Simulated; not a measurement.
A plane-wave DFT run (scalar-relativistic PAW potentials unless the input names others): input and command.

```yaml
crystal:
  lattice:
    - [-2.9906926041, 2.9906926041, 4.8024153426]
    - [2.9906926041, -2.9906926041, 4.8024153426]
    - [2.9906926041, 2.9906926041, -4.8024153426]
  atoms:
    - { symbol: Ge, position: [0.75, 0.25, 0.5] }
    - { symbol: Ge, position: [0.0, 0.0, 0.0] }
    - { symbol: Se, position: [0.6400250775, 0.625, 0.5150250775] }
    - { symbol: Se, position: [0.375, 0.8900250775, 0.0150250775] }
    - { symbol: Se, position: [0.875, 0.3599749225, 0.9849749225] }
    - { symbol: Se, position: [0.1099749225, 0.125, 0.4849749225] }
basis:
  ecutwfc: 420
kpoints:
  mp_grid: { grid: [6, 6, 6] }
hamiltonian:
  xc: pbe
scf:
  occupations: { method: gaussian, width: 0.02 }
  mixing: { algorithm: broyden, beta: 0.2, ndim: 4 }
output:
  forces: true
  eigenvalues: true
  stress: true
relax:
  adjacent_minimum: "off"
  f_tol: 0.01
  max_steps: 30
  cell: { stress_tol: 0.1, fix: [volume] }
```

```bash
dft run input.yaml --threads 1 --pin off --max-ram 2560MiB --backend cpu --events-out ev --progress --plain --runs-dir out
```

Abridged log:
```
Basis set: ecut = 420 eV, 3325 PW (Γ), exchange–correlation on 90×90×90 points (8 copies of the dense FFT grid, shifted against one another)
Bands: 56, of which v1, the nominal top of the filled ones, is band 46 counted from 1 (45 counted from 0)
Symmetry: 8 space group operations
k-points: 30 of 216 (time reversal used)
SCF iter   1: F=—  HF=-30467.805709 eV  |F-HF|=—  |Δ(HF+E_count)|=         —  Δρ=1.09e-3  dr2=1.82e-3  ethr=1.77e-3  ⟨swp⟩=6.0  Hψ=6189  notcnv=0
SCF iter   2: F=—  HF=-30467.804553 eV  |F-HF|=—  |Δ(HF+E_count)|=   1.16e-3  Δρ=9.29e-4  dr2=1.18e-3  ethr=1.98e-6  ⟨swp⟩=2.0  Hψ=2814  notcnv=0  defer=90  κ⁻¹=1.0e0(r=1)
SCF iter   3: F=—  HF=-30467.804886 eV  |F-HF|=—  |Δ(HF+E_count)|=   3.32e-4  Δρ=5.52e-4  dr2=3.77e-4  ethr=1.29e-6  ⟨swp⟩=2.0  Hψ=1787  notcnv=0  defer=90  κ⁻¹=3.9e-1(r=2)
SCF iter   4: F=—  HF=-30467.805218 eV  |F-HF|=—  |Δ(HF+E_count)|=   3.32e-4  Δρ=1.76e-4  dr2=4.37e-5  ethr=4.09e-7  ⟨swp⟩=2.0  Hψ=2069  notcnv=0  defer=90  κ⁻¹=1.3e-3(r=3)
SCF iter   5: F=—  HF=-30467.805347 eV  |F-HF|=—  |Δ(HF+E_count)|=   1.29e-4  Δρ=4.92e-5  dr2=4.93e-6  ethr=4.75e-8  ⟨swp⟩=2.0  Hψ=2368  notcnv=0  defer=90  κ⁻¹=5.8e-5(r=4)
SCF iter   6: F=—  HF=-30467.805348 eV  |F-HF|=—  |Δ(HF+E_count)|=   1.44e-6  Δρ=3.62e-5  dr2=2.34e-6  ethr=5.36e-9  ⟨swp⟩=2.0  Hψ=2413  notcnv=0  defer=90  κ⁻¹=6.3e-5(r=4)
SCF iter   7: F=—  HF=-30467.805351 eV  |F-HF|=—  |Δ(HF+E_count)|=   2.67e-6  Δρ=1.55e-5  dr2=3.64e-7  ethr=2.54e-9  ⟨swp⟩=2.0  Hψ=2968  notcnv=0  defer=90  κ⁻¹=5.6e-5(r=4)
SCF iter   8: F=-30467.805351 eV  HF=-30467.805351 eV  |F-HF|=8.84e-8  |Δ(HF+E_count)|=   1.75e-7  Δρ=7.59e-6  dr2=7.04e-8  ethr=1.09e-10  ⟨swp⟩=8.9  Hψ=7600  notcnv=0
SCF 1 converged in 8 iterations: F = -30467.805351 eV  dr2 = 7.04e-8
relax step   1: F+E_penalty+E_count = -30467.80535099 eV  Δ(F+E_penalty+E_count) = +0.000e0 eV  max|allowed force component| = 2.619e-1 eV/Å  Δτ_max = 0.0000 Å  P = +1.582 GPa  Ω = 171.816 Å³  fix = [volume]  reactions: volume +1.582 GPa (8 SCF iters, dr2 threshold 1.00e-7 eV, accepted)
Initial density: handed on by an earlier stage of this run
Initial wavefunctions: those handed on with the density
   ...
SCF iter   6: F=—  HF=-30467.821656 eV  |F-HF|=—  |Δ(HF+E_count)|=   1.47e-6  Δρ=2.00e-5  dr2=9.94e-7  ethr=5.53e-9  ⟨swp⟩=2.0  Hψ=3060  notcnv=0  κ⁻¹=2.3e-5(r=4)
SCF iter   7: F=-30467.821656 eV  HF=-30467.821656 eV  |F-HF|=1.77e-8  |Δ(HF+E_count)|=   7.23e-7  Δρ=1.00e-5  dr2=9.00e-8  ethr=6.52e-10  ⟨swp⟩=5.6  Hψ=7149  notcnv=0
SCF 2 converged in 7 iterations: F = -30467.821656 eV  dr2 = 9.00e-8
relax step   2: F+E_penalty+E_count = -30467.82165644 eV  Δ(F+E_penalty+E_count) = -1.631e-2 eV  max|allowed force component| = 2.803e-3 eV/Å  Δτ_max = 0.0316 Å  P = +0.545 GPa  Ω = 171.816 Å³  energy of the carried Pulay correction = -1.093e-17 eV  fix = [volume]  reactions: volume +0.545 GPa (7 SCF iters, dr2 threshold 6.00e-7 eV, accepted)
Initial wavefunctions: pseudopotential atomic-orbital guess (no wavefunctions were taken with the density)
SCF iter   1: F=—  HF=-30467.821617 eV  |F-HF|=—  |Δ(HF+E_count)|=         —  Δρ=9.96e-6  dr2=8.99e-8  ethr=9.08e-8  ⟨swp⟩=3.0  Hψ=10144  notcnv=0
SCF iter   2: F=—  HF=-30467.821656 eV  |F-HF|=—  |Δ(HF+E_count)|=   3.88e-5  Δρ=7.76e-6  dr2=6.07e-8  ethr=9.77e-11  ⟨swp⟩=2.0  Hψ=2926  notcnv=0  κ⁻¹=1.0e0(r=1)
SCF iter   3: F=—  HF=-30467.821656 eV  |F-HF|=—  |Δ(HF+E_count)|=   4.18e-8  Δρ=3.51e-6  dr2=2.16e-8  ethr=6.59e-11  ⟨swp⟩=2.0  Hψ=3058  notcnv=0  κ⁻¹=2.0e-2(r=2)
SCF iter   4: F=—  HF=-30467.821656 eV  |F-HF|=—  |Δ(HF+E_count)|=   3.23e-8  Δρ=1.42e-6  dr2=4.21e-9  ethr=2.35e-11  ⟨swp⟩=2.0  Hψ=2127  notcnv=0  κ⁻¹=5.9e-3(r=3)
SCF iter   5: F=—  HF=-30467.821656 eV  |F-HF|=—  |Δ(HF+E_count)|=   4.46e-9  Δρ=1.09e-6  dr2=2.46e-9  ethr=4.58e-12  ⟨swp⟩=2.0  Hψ=2457  notcnv=0  κ⁻¹=2.4e-3(r=4)
SCF iter   6: F=-30467.821656 eV  HF=-30467.821656 eV  |F-HF|=1.38e-10  |Δ(HF+E_count)|=   2.48e-9  Δρ=4.15e-7  dr2=1.98e-10  ethr=1.00e-12  ⟨swp⟩=3.0  Hψ=6621  notcnv=0
SCF 3 converged in 6 iterations: F = -30467.821656 eV  dr2 = 1.98e-10
SCF converged after 6 iterations
Stability not checked: this state was not tested for a lower state beside it, because the mixer in use, unlike msr1, does not test its closes by its own steps (another_mixer; see scf.mixing.algorithm and scf.lower_state_search)
Free energy (F): -30467.821656 eV
Harris-Foulkes:  -30467.821656 eV  (|F-HF|=1.38e-10)
Internal energy: -30467.821656 eV  (E = F + TS)
E sigma→0 (E₀):  -30467.821656 eV
Fermi energy:    6.111341 eV
--- Forces (eV/Å), atoms counted from 1 ---
  atom   1  Ge     0.00000000     0.00000000     0.00000000
  atom   2  Ge     0.00000000     0.00000000     0.00000000
  atom   3  Se     0.00000000     0.00284141     0.00000000
  atom   4  Se     0.00284141     0.00000000     0.00000000
  atom   5  Se    -0.00284141     0.00000000     0.00000000
  atom   6  Se     0.00000000    -0.00284141     0.00000000
--- Stress (GPa, compression-positive) ---
        0.509020       0.000000       0.000000
        0.000000       0.509020       0.000000
        0.000000       0.000000       0.616743
  P = ⅓ Tr σ = 0.5449 GPa (5.449 kbar)
--- Relaxed structure (2 steps of the walk, 2 accepted, 1 SCFs on fresh bases) ---
  F+E_penalty+E_count = -30467.82165581 eV   max|allowed force component| = 2.841e-3 eV/Å   (the final SCF, on the basis selected at the relaxed cell)
  cell:  # Å, volume = 171.8159 Å³
    - [-2.99101758, 2.99101758, 4.80137181]
    - [2.99101758, -2.99101758, 4.80137181]
    - [2.99101758, 2.99101758, -4.80137181]
  atoms:
    - { symbol: Ge, position: [0.75, 0.24999999, 0.50000000] }
    - { symbol: Ge, position: [0.0, 0.0, 0.0] }
    - { symbol: Se, position: [0.63473909, 0.62499999, 0.50973909] }
    - { symbol: Se, position: [0.37499999, 0.88473909, 0.00973909] }
    - { symbol: Se, position: [0.875, 0.36526090, 0.99026090] }
    - { symbol: Se, position: [0.11526090, 0.12500000, 0.49026090] }
```

Apart from outputs and empty bands, the input differs from a reference run on usual settings in scf.mixing.algorithm: not typed → "broyden"; scf.mixing.beta: not typed → 0.2; scf.mixing.ndim: not typed → 4. The reference, at the same start, ended its own course with pressure 0.55 GPa, largest force 0.003 eV/Å, gap on the mesh 1.54 eV. This run converged in 21 SCF iterations over all its steps (reference: 18) with an energy at zero smearing within 0.01 meV/atom of the reference's, pressure 0.54 GPa, largest force 0.003 eV/Å, gap on the mesh 1.54 eV.

Time: 37 s on 1 thread of Intel(R) Xeon(R) 6975P-C (Granite Rapids), on a shared host, peak memory 0.58 GiB.